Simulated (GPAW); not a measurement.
# GeSe2 in GPAW: convergence with k mesh

GeSe2:

```
Se Ge
1.0
    -2.96832    2.96832    4.78565
     2.96832   -2.96832    4.78565
     2.96832    2.96832   -4.78565
Se Ge
4 2
Cartesian
  1.4842 1.4127 -1.1964
  1.4127 4.4525 1.1964
  1.5557 -1.4842 5.9821
  1.4842 1.5557 3.5892
  0.0000 0.0000 0.0000
  0.0000 2.9683 2.3928
```

The cell comes from a database or a generator and needn't be the stable form of this composition.

* Program: GPAW 26.7.0
* Task: convergence study
* Functional: PBE
* Potentials or basis: GPAW PAW data sets (gpaw-data 1.2.1)
* Cutoff: 600 eV
* Basis: pw
* k mesh: 2 × 2 × 2
* Occupations: fermi-dirac, width 0.05 eV
* Spin: no spin polarisation

These are the settings of the first run; the series varies k mesh, with any setting tied to it.

Hardware: 1 thread of Arm Neoverse V1, on a shared host.

Question: The values tried are 2 × 2 × 2, 3 × 3 × 3, 4 × 4 × 4, 5 × 5 × 5, 6 × 6 × 6, 7 × 7 × 7, 9 × 9 × 9, loosest first. From which on does the energy stay within 1 meV/atom of the tightest run that finished?

Answer: From 3 × 3 × 3 on.

```
   k mesh  energy less the tightest run, at zero smearing (meV/atom)  pressure (GPa)  largest force (eV/Å)  gap on the mesh (eV)  SCF cycles  CPU time (s)  peak memory (GiB)
2 × 2 × 2                                                      18.70            2.32                 0.240                 1.666          10            18               0.22
3 × 3 × 3                                                       0.55            2.16                 0.310                 1.820          10            25               0.22
4 × 4 × 4                                                       0.22            2.17                 0.318                 1.674          10            51               0.25
5 × 5 × 5                                                       0.04            2.16                 0.320                 1.716          11            77               0.28
6 × 6 × 6                                                       0.01            2.16                 0.320                 1.674          10           120               0.34
7 × 7 × 7                                                       0.00            2.16                 0.320                 1.678          10           170               0.41
9 × 9 × 9                                                       0.00            2.16                 0.320                 1.665          10           340               0.63
```

Against the tightest run, the pressure stays within 0.1 GPa from 3 × 3 × 3 on; the largest force stays within 0.005 eV/Å from 4 × 4 × 4 on. Not settled before the last step: the gap on the mesh (to 0.01 eV). Meshes of other sizes hit other points, so gaps and Fermi surfaces needn't settle smoothly. The tightest run that finished is the yardstick and may itself not be fully converged.

Caveat, for the tightest run too: an odd mesh through Γ misses points on the zone boundary, where band edges often lie.
